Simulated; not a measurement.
## Does relaxation matter for the field gradients of Ca₂ThSi₈O₂₀?

Start: a structure deposited in the COD, taken as it stands.

Space group I422 (No. 97); a = 7.4830, c = 14.8930 Å.

| site | Wyckoff | site symmetry | x | y | z |
| --- | --- | --- | --- | --- | --- |
| Ca | 4c | 222. | 0.5000 | 0.0000 | 0.0000 |
| Th | 2a | 422 | 0.0000 | 0.0000 | 0.0000 |
| Si | 16k | 1 | 0.3335 | 0.2540 | 0.1479 |
| O12 | 8j | ..2 | 0.7924 | 0.2924 | 0.2500 |
| O16 | 16k | 1 | 0.2553 | 0.1075 | 0.0818 |
| O24 | 16k | 1 | 0.2544 | 0.4521 | 0.1251 |

One atom of each set is listed; the run and its k-mesh use a cell of 31 atoms with edges of 9.13, 9.13, 9.13 Å.

The numbers come from a DFT calculation (PBE, plane waves and PAW, scalar-relativistic, 420 eV cutoff, Γ-centred 4×4×4 k-points, Fermi–Dirac smearing 0.02 eV).

The largest force at the start is 0.74 eV/Å. Relaxing the ions at fixed cell moves them by 0.044 Å at most (atom 22, O) and 0.032 Å rms.

| site | moved (Å) | first shell before | first shell after | V_zz before (10²¹ V/m²) | η before |
| --- | --- | --- | --- | --- | --- |
| Ca | 0.000 | 8 O at 2.34–2.69 Å | 8 O at 2.31–2.67 Å | -4.90 | 0.73 |
| Th | 0.000 | 8 O at 2.40 Å | 8 O at 2.39 Å | 42.8 | 0.00 |
| Si | 0.033 | 4 O at 1.59–1.64 Å | 4 O at 1.59–1.65 Å | -2.63 | 0.65 |
| O12 | 0.030 | 2 Si at 1.59 Å, angle 178° | 2 Si at 1.61 Å, angle 176° | 9.54 | 0.02 |
| O16 | 0.044 | 1 Si at 1.59 Å | 1 Si at 1.59 Å | 4.97 | 0.29 |
| O24 | 0.022 | 2 Si at 1.63–1.64 Å, angle 148° | 2 Si at 1.64–1.65 Å, angle 149° | 8.42 | 0.44 |

Q: What are V_zz and η after the relaxation?

A: 

```
site  V_zz after  η after  change of V_zz
  Ca       -5.34     0.74           -0.44
  Th        48.0     0.00           +5.17
  Si       -2.94     0.50           -0.31
 O12       10.12     0.03           +0.58
 O16        5.16     0.23           +0.19
 O24        8.89     0.40           +0.47
```

The largest change of V_zz is on Th, from 42.8 to 48.0. In per cent, |V_zz| changes by +9 on Ca, +12 on Th, +12 on Si, +4 to +6 on O (all sites that start above 0.5).

Spin–orbit coupling is left out, which shifts gradients on Th by tens of per cent.
Before: At this cell the PBE pressure is 6 GPa, so with PBE the cell would grow if it were relaxed.
After: At this cell the principal stresses reach 5 GPa in size with PBE, which can matter for small gradients.

Run times: of two timed runs behind this (inputs of 31 atoms), the shorter took 59 s of wall time and the longer 2.3 min, on one thread of Intel Xeon 6975P-C (Granite Rapids). Launch command: `dft run input.yaml --threads 1 --pin off --max-ram 3072MiB --backend cpu --events-out ev --progress --plain --runs-dir out`. The hosts were shared with other jobs. The program was a development build.
